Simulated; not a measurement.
## MnGe: relaxation of cell and atoms with LDA+U

MnGe:

```
Ge Mn
1.0
     4.72500    0.00000    0.00000
     0.00000    4.72500    0.00000
     0.00000    0.00000    4.72500
Ge Mn
4 4
Cartesian
  0.7448 0.7448 0.7448
  3.1073 1.6177 3.9802
  3.9802 3.1073 1.6177
  1.6177 3.9802 3.1073
  4.0771 4.0771 4.0771
  1.7146 3.0104 0.6479
  0.6479 1.7146 3.0104
  3.0104 0.6479 1.7146
```

The cell is a database's computed one.

| Item | Value |
| --- | --- |
| Program | unnamed code |
| Task | relaxation of cell and atoms |
| Functional | LDA |
| Potentials or basis | built-in PAW |
| Cutoff | 420 eV (not typed: the program's choice for these potentials) |
| k mesh | 6 × 6 × 6 |
| Occupations | fermi-dirac, width 0.05 eV |
| Spin | collinear spin, ferromagnetic start |
| Starting moments | [0.0, 0.0, 0.0, 0.0, 4.0, 4.0, 4.0, 4.0] μB |
| Hubbard terms | Mn d U = 5 eV |
| Hubbard projectors | ortho-atomic (the default) |
| Double counting | fll (the default) |

```
Relaxed volume                         : 16.97 Å³/atom
Relaxed cell                           : a = 5.139 Å, b = 5.139 Å, c = 5.139 Å, α = 90.00°, β = 90.00°, γ = 90.00°
Space group after relaxing (to 0.05 Å) : P2_13 (No. 198)
Energy gained by relaxing              : 268.1 meV/atom
Ionic steps                            : 11
Pressure after relaxing                : 0.0 GPa
Band gap on the k mesh                 : none (metal or under the smearing width)
Net moment                             : 16.43 μB per cell
Absolute moment                        : 18.29 μB per cell
Site moments                           : Ge -0.15; Mn +4.19 μB
```

The path:
| step | energy change (eV) | largest force (eV/Å) | volume (Å³) |
| --- | --- | --- | --- |
| 1 | 0.0000 | 0.6736 | 105.49 |
| 2 | -1.4896 | 0.5607 | 119.22 |
| 3 | -2.0760 | 0.1612 | 134.70 |
| 4 | -2.0865 | 0.0789 | 134.35 |
| 5 | -2.0902 | 0.0080 | 134.28 |
| 6 | -2.0903 | 0.0003 | 134.19 |
| 7 | -2.1408 | 0.0008 | 134.19 |
| 8 | -2.1442 | 0.0054 | 135.41 |
| 9 | -2.1443 | 0.0003 | 135.74 |
| 10 | -2.1447 | 0.0003 | 135.74 |
| 11 | -2.1447 | 0.0003 | 135.74 |

Final structure:
```cif
data_structure
_symmetry_space_group_name_H-M 'P 1'
_symmetry_Int_Tables_number 1
_cell_length_a 5.1393
_cell_length_b 5.1393
_cell_length_c 5.1393
_cell_angle_alpha 90.000
_cell_angle_beta 90.000
_cell_angle_gamma 90.000
_cell_volume 135.74
loop_
_atom_site_label
_atom_site_type_symbol
_atom_site_fract_x
_atom_site_fract_y
_atom_site_fract_z
_atom_site_occupancy
Ge1 Ge 0.15510 0.15510 0.15510 1
Ge2 Ge 0.65510 0.34490 0.84490 1
Ge3 Ge 0.84490 0.65510 0.34490 1
Ge4 Ge 0.34490 0.84490 0.65510 1
Mn1 Mn 0.85221 0.85221 0.85221 1
Mn2 Mn 0.35221 0.64779 0.14779 1
Mn3 Mn 0.14779 0.35221 0.64779 1
Mn4 Mn 0.64779 0.14779 0.35221 1
```

Levels at points of the mesh, in eV from the Fermi level:
Spin up:
| k point | band 64 | band 65 | band 66 | band 67 | band 68 | band 69 |
| --- | --- | --- | --- | --- | --- | --- |
| (0.00, 0.00, 0.00) | -0.76 | -0.76 | -0.76 | 0.66 | 0.66 | 1.25 |
| (0.00, 0.00, -0.50) | -2.14 | -1.70 | -1.70 | 0.96 | 0.96 | 1.89 |
| (0.00, -0.50, -0.50) | -2.07 | -1.52 | -1.52 | -0.44 | -0.44 | 3.00 |
| (-0.50, -0.50, -0.50) | -4.28 | 1.95 | 1.95 | 1.95 | 1.95 | 3.35 |
Spin down:
```
              k point  band 47  band 48  band 49  band 50  band 51  band 52  band 53  band 54
   (0.00, 0.00, 0.00)    -1.00    -1.00    -0.45    -0.28    -0.28    -0.28     0.87     0.87
  (0.00, 0.00, -0.50)    -1.21    -1.21    -0.01    -0.01     0.23     0.23     0.89     0.89
 (0.00, -0.50, -0.50)    -1.92    -1.92     0.07     0.07     0.80     0.80     1.60     1.60
(-0.50, -0.50, -0.50)     0.04     0.04     0.20     0.20     0.20     0.20     2.14     2.14
```

Eigenvalues of the final occupation matrices:
```
  site  spin  trace               eigenvalues
site 1     1   4.90  0.98 0.98 0.98 0.99 0.99
site 1     2   0.51  0.07 0.07 0.12 0.12 0.12
site 2     1   4.90  0.98 0.98 0.98 0.99 0.99
site 2     2   0.51  0.07 0.07 0.12 0.12 0.12
site 3     1   4.90  0.98 0.98 0.98 0.99 0.99
site 3     2   0.51  0.07 0.07 0.12 0.12 0.12
site 4     1   4.90  0.98 0.98 0.98 0.99 0.99
site 4     2   0.51  0.07 0.07 0.12 0.12 0.12
```

It took 3.7 min on 4 threads of Arm Neoverse V1 (shared host), peak memory 0.84 GiB.

Caveat: the magnetic or orbital state may not be the lowest; the electronic state changed during the relaxation; the volume moved by over 15 %; the plane-wave basis is chosen anew once the cell has moved, so the energies of steps on either side of that aren't comparable; the PAW data sets come from PBE, with cores solved anew for the run's functional, which leaves a small shift of forces and pressure; the U is typed as a test and isn't derived for this compound. The state reached can hang on the start; a lower one may exist.
